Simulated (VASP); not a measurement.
TiNi: density of states with PBE+U

The system is TiNi.

```
Ni Ti
1.0
     2.98807    0.00000    0.00000
     0.00000    2.98807    0.00000
     0.00000    0.00000    2.98807
Ni Ti
1 1
Direct
  0.00000 0.00000 0.00000
  0.50000 0.50000 0.50000
```

The cell comes from a database or a generator and needn't be the stable form of this composition.

```
Program                 : VASP 6.6.1
Task                    : density of states
Functional              : PBE
Potentials or basis     : VASP PAW PBE potentials, release 64 (Ni, Ti_sv)
Cutoff                  : 520 eV
k mesh                  : 7 × 7 × 7
Occupations             : fermi-dirac, width 0.05 eV
Spin                    : collinear spin, antiferromagnetic start
Starting moments        : [1.0, -1.0] μB
Hubbard terms           : Ni d U = 5 eV, Ti d U = 5 eV
k mesh for the DOS      : 11 × 11 × 11
Occupations for the DOS : tetrahedron
Further INCAR settings  : ALGO = Normal; EDIFF = 1e-07; NBANDS = 22
```

```json
{
 "Net moment": "0.72 μB per cell",
 "Site moments": "Ni +0.12; Ti +0.56 μB",
 "Valence electrons inside the program's atomic spheres": "Ni 9.64; Ti 10.10"
}
```

Levels at points of the mesh, in eV from the Fermi level:
Spin up:
```tsv
k point	band 8	band 9	band 10	band 11	band 12	band 13	band 14	band 15
(0.00, 0.00, 0.00)	-2.29	-2.29	-2.29	0.05	0.05	2.70	2.70	2.70
```
Spin down:
```
           k point  band 8  band 9  band 10  band 11  band 12  band 13
(0.00, 0.00, 0.00)   -2.34   -2.34    -2.34     1.29     1.29     3.21
```

States per cell in windows of 0.5 eV (zero at the Fermi level; states under -8 eV left out):
| from (eV) | up | down | Ni1_d_up | Ni1_d_down | Ti2_d_up | Ti2_d_down | Ni1_p_down | Ni1_p_up |
| --- | --- | --- | --- | --- | --- | --- | --- | --- |
| -8.0 | 0.01 | 0.00 | 0.00 | 0.00 | 0.00 | 0.00 | 0.00 | 0.00 |
| -7.5 | 0.03 | 0.02 | 0.00 | 0.00 | 0.00 | 0.00 | 0.00 | 0.00 |
| -7.0 | 0.04 | 0.04 | 0.00 | 0.00 | 0.00 | 0.00 | 0.00 | 0.00 |
| -6.5 | 0.06 | 0.06 | 0.00 | 0.00 | 0.00 | 0.00 | 0.00 | 0.00 |
| -6.0 | 0.08 | 0.07 | 0.00 | 0.00 | 0.00 | 0.00 | 0.00 | 0.00 |
| -5.5 | 0.11 | 0.09 | 0.01 | 0.01 | 0.00 | 0.00 | 0.00 | 0.01 |
| -5.0 | 0.25 | 0.15 | 0.06 | 0.02 | 0.02 | 0.01 | 0.01 | 0.01 |
| -4.5 | 0.49 | 0.35 | 0.24 | 0.12 | 0.06 | 0.03 | 0.01 | 0.01 |
| -4.0 | 0.97 | 0.62 | 0.57 | 0.38 | 0.11 | 0.05 | 0.01 | 0.03 |
| -3.5 | 0.94 | 1.15 | 0.71 | 0.82 | 0.07 | 0.10 | 0.02 | 0.01 |
| -3.0 | 1.64 | 1.87 | 1.33 | 1.56 | 0.13 | 0.11 | 0.02 | 0.02 |
| -2.5 | 1.11 | 1.03 | 0.89 | 0.82 | 0.07 | 0.05 | 0.03 | 0.03 |
| -2.0 | 0.28 | 0.36 | 0.12 | 0.21 | 0.05 | 0.04 | 0.03 | 0.02 |
| -1.5 | 0.15 | 0.20 | 0.07 | 0.08 | 0.04 | 0.03 | 0.02 | 0.01 |
| -1.0 | 0.57 | 0.26 | 0.22 | 0.12 | 0.17 | 0.05 | 0.02 | 0.04 |
| -0.5 | 0.80 | 0.36 | 0.22 | 0.13 | 0.38 | 0.09 | 0.04 | 0.04 |
| 0.0 | 0.58 | 0.37 | 0.14 | 0.11 | 0.29 | 0.12 | 0.04 | 0.03 |
| 0.5 | 0.65 | 0.61 | 0.07 | 0.11 | 0.43 | 0.31 | 0.04 | 0.03 |
| 1.0 | 0.41 | 0.63 | 0.03 | 0.10 | 0.31 | 0.37 | 0.03 | 0.02 |
| 1.5 | 0.55 | 0.67 | 0.05 | 0.06 | 0.42 | 0.48 | 0.02 | 0.02 |
| 2.0 | 0.98 | 0.55 | 0.11 | 0.05 | 0.78 | 0.41 | 0.02 | 0.01 |
| 2.5 | 0.25 | 1.01 | 0.03 | 0.11 | 0.19 | 0.79 | 0.01 | 0.01 |
| 3.0 | 0.16 | 0.33 | 0.01 | 0.04 | 0.10 | 0.24 | 0.01 | 0.01 |
| 3.5 | 0.25 | 0.14 | 0.02 | 0.02 | 0.16 | 0.09 | 0.00 | 0.02 |
| 4.0 | 0.21 | 0.10 | 0.02 | 0.01 | 0.11 | 0.07 | 0.00 | 0.02 |
| 4.5 | 0.16 | 0.27 | 0.01 | 0.01 | 0.07 | 0.20 | 0.01 | 0.02 |
| 5.0 | 0.13 | 0.28 | 0.01 | 0.01 | 0.05 | 0.18 | 0.02 | 0.02 |
| 5.5 | 0.11 | 0.18 | 0.01 | 0.01 | 0.04 | 0.10 | 0.02 | 0.01 |
| 6.0 | 0.09 | 0.14 | 0.01 | 0.01 | 0.03 | 0.07 | 0.02 | 0.01 |
| 6.5 | 0.05 | 0.10 | 0.00 | 0.01 | 0.01 | 0.04 | 0.01 | 0.01 |
| 7.0 | 0.04 | 0.06 | 0.00 | 0.00 | 0.01 | 0.02 | 0.01 | 0.01 |
| 7.5 | 0.15 | 0.07 | 0.01 | 0.00 | 0.04 | 0.01 | 0.01 | 0.01 |

Eigenvalues of the final occupation matrices:
| site | spin | trace | eigenvalues |
| --- | --- | --- | --- |
| site 1 d | 1 | 4.36 | 0.86 0.86 0.86 0.89 0.89 |
| site 1 d | 2 | 4.31 | 0.84 0.84 0.88 0.88 0.88 |
| site 2 d | 1 | 1.08 | 0.19 0.19 0.19 0.26 0.26 |
| site 2 d | 2 | 0.58 | 0.06 0.06 0.15 0.15 0.15 |

Wall time 58 s on 1 thread of Intel(R) Xeon(R) Platinum 8375C CPU @ 2.90GHz (Ice Lake), on a shared host, peak memory 0.17 GiB.

Caveat: the U is typed as a test and isn't derived for this compound. The state reached can hang on the start; a lower one may exist.
